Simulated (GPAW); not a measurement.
Set up this calculation in GPAW 26.7.0, as an ASE script.

```
Task                : relaxation of cell and atoms
Functional          : PBEsol
Potentials or basis : PAW data sets generated in the run's folder for this functional
Cutoff              : 600 eV
Basis               : pw
k mesh              : 4 × 4 × 4
Occupations         : fermi-dirac, width 0.05 eV
Spin                : no spin polarisation
Target pressure     : 5 GPa
Maxiter             : 150
Optimizer           : BFGS
Fmax                : 0.02 eV/Å
Max steps           : 60
Target pressure     : 5 GPa
Convergence         : density=1e-05 forces=0.0001
```

The system is Nb3Sn.

```
Sn Nb
1.0
     5.28210    0.00000    0.00000
     0.00000    5.28210    0.00000
     0.00000    0.00000    5.28210
Sn Nb
2 6
Direct
  0.50000 0.50000 0.50000
  0.00000 0.00000 0.00000
  0.00000 0.50000 0.25000
  0.00000 0.50000 0.75000
  0.50000 0.25000 0.00000
  0.75000 0.00000 0.50000
  0.50000 0.75000 0.00000
  0.25000 0.00000 0.50000
```

The input as run:

run.py

```python
from ase import Atoms
from ase.filters import FrechetCellFilter
from ase.io import write
from ase.optimize import BFGS
from ase.units import GPa
from gpaw import GPAW, PW, setup_paths

setup_paths.insert(0, '.')

atoms = Atoms(['Sn', 'Sn', 'Nb', 'Nb', 'Nb', 'Nb', 'Nb', 'Nb'],
              cell=[[5.2821, 0.0, 0.0],
                    [0.0, 5.2821, 0.0],
                    [0.0, 0.0, 5.2821]],
              scaled_positions=[[0.5, 0.5, 0.5],
                                [0.0, 0.0, 0.0],
                                [0.0, 0.5, 0.25],
                                [0.0, 0.5, 0.75],
                                [0.5, 0.25, 0.0],
                                [0.75, 0.0, 0.5],
                                [0.5, 0.75, 0.0],
                                [0.25, 0.0, 0.5]],
              pbc=True)

calc = GPAW(mode=PW(600),
            xc='PBEsol',
            kpts={'size': (4, 4, 4), 'gamma': True},
            occupations={'name': 'fermi-dirac', 'width': 0.05},
            nbands=88,
            convergence={'density': 1e-05, 'forces': 0.0001},
            maxiter=150,
            txt='gpaw.txt')
atoms.calc = calc
opt = BFGS(FrechetCellFilter(atoms, scalar_pressure=5 * GPa), trajectory='relax.traj', logfile='-')
done = opt.run(fmax=0.02, steps=60)
calc.write('gs.gpw')
write('result.traj', atoms)
print('Converged:', done)
print('Cell:', atoms.cell.cellpar().round(4))
print('Volume:', round(atoms.get_volume(), 4))
print(atoms.get_scaled_positions().round(5))
```

Potentials or basis: PAW data sets generated in the run's folder for this functional, pw.

The run is started by

```console
$ gpaw-setup -f PBEsol Nb Sn
$ OMP_NUM_THREADS=1 python run.py
```

It gave:

The relaxed volume is 17.58 Å³/atom. The relaxed cell is a = 5.200 Å, b = 5.200 Å, c = 5.200 Å, α = 90.00°, β = 90.00°, γ = 90.00°. The space group after relaxing (to 0.05 Å) is Pm-3n (No. 223). The energy change on relaxing (the enthalpy is what falls) is +3.1 meV/atom and the ionic steps are 4. The pressure after relaxing is 5.0 GPa and the band gap on the k mesh is none (metal or under the smearing width).

Caveat: the real-space grid changes only in steps as the cell moves.

Run time: 5.4 min on 1 thread of Intel(R) Xeon(R) Platinum 8259CL CPU @ 2.50GHz (Skylake/Cascade Lake), with other jobs on the host, peak memory 0.4 GiB.
